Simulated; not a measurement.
Crystal: Ba.

```
Ba
1.0
    -2.50650    2.50650    2.50650
     2.50650   -2.50650    2.50650
     2.50650    2.50650   -2.50650
Ba
1
Direct
  0.00000 0.00000 0.00000
```

Base run:

```yaml
Program: an electronic-structure code
Functional: LDA
Potentials_or_basis: all-electron LAPW, scalar-relativistic
Cutoff: 74 eV
Density_cutoff: 297 eV
Basis_error_allowed: 0.001 eV/atom
k_mesh: 8 × 8 × 8
Occupations: fermi-dirac, width 0.05 eV
Spin: no spin polarisation
```

Its results: pressure -1.3 GPa.

Question: The run is repeated on the same cell with these changes: functional from LDA to r2SCAN. What comes out?

Answer: Pressure 0.3 GPa.

Not every run made on this cell is shown here.

Of two timed runs behind this, the shorter took 2.2 s of wall time and the longer 3.3 s, on one thread of Intel Xeon Platinum 8488C (Sapphire Rapids). The hosts were shared, so the times are rough. The program was a development build.
